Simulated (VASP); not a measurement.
Crystal: DyN.

```
Dy N
1.0
     0.00000    2.45250    2.45250
     2.45250    0.00000    2.45250
     2.45250    2.45250    0.00000
Dy N
1 1
Direct
  0.00000 0.00000 0.00000
  0.50000 0.50000 0.50000
```

- Program: VASP 6.6.1
- Task: relaxation of cell and atoms
- Functional: vdW-DF2
- Potentials or basis: VASP PAW PBE potentials, release 64 (Dy, N)
- Cutoff: 600 eV
- k mesh: 9 × 9 × 9
- Occupations: fermi-dirac, width 0.05 eV
- Spin: collinear spin, ferromagnetic start
- Starting moments: [5.0, 0.0] μB

At the start: pressure 7.2 GPa; volume 14.75 Å³/atom.

Problem. Where does the relaxation end?

Solution. Over 8 steps the energy falls by 226.2 meV/atom and the volume is 15.68 Å³/atom (+6.3 %); space group Fm-3m (No. 225, to 0.05 Å); moment 5.00 μB per cell.

Step by step:
```tsv
step	energy change (eV)	largest force (eV/Å)	pressure (GPa)	volume (Å³)
1	0.0000	0.0000	7.22	29.50
2	-0.4382	0.0000	-4.40	32.43
3	-0.4406	0.0000	-3.67	32.34
4	-0.4524	0.0000	0.30	31.30
5	-0.4525	0.0000	-0.23	31.38
6	-0.4524	0.0000	1.43	31.28
7	-0.4525	0.0000	-0.17	31.36
8	-0.4525	0.0000	0.03	31.36
```

Final structure:
```
Dy N
1.0
     0.00000    2.50283    2.50283
     2.50283    0.00000    2.50283
     2.50283    2.50283    0.00000
Dy N
1 1
Direct
  0.00000 0.00000 0.00000
  0.50000 0.50000 0.50000
```

Caveat: the magnetic or orbital state may not be the lowest; the electronic state changed during the relaxation; the PAW data sets were made with another functional, which shifts forces and pressure a little; without U or exact exchange the f levels are misplaced, which can close gaps and shift moments and volumes.

Timing: the vdW-DF2 cell relaxation behind this (2 atoms in its input) took 10 min on one MPI rank of Intel Xeon 6975P-C (Granite Rapids). Launch command: `mpirun -np 1 vasp_std > vasp.out`. The host was shared with other jobs.
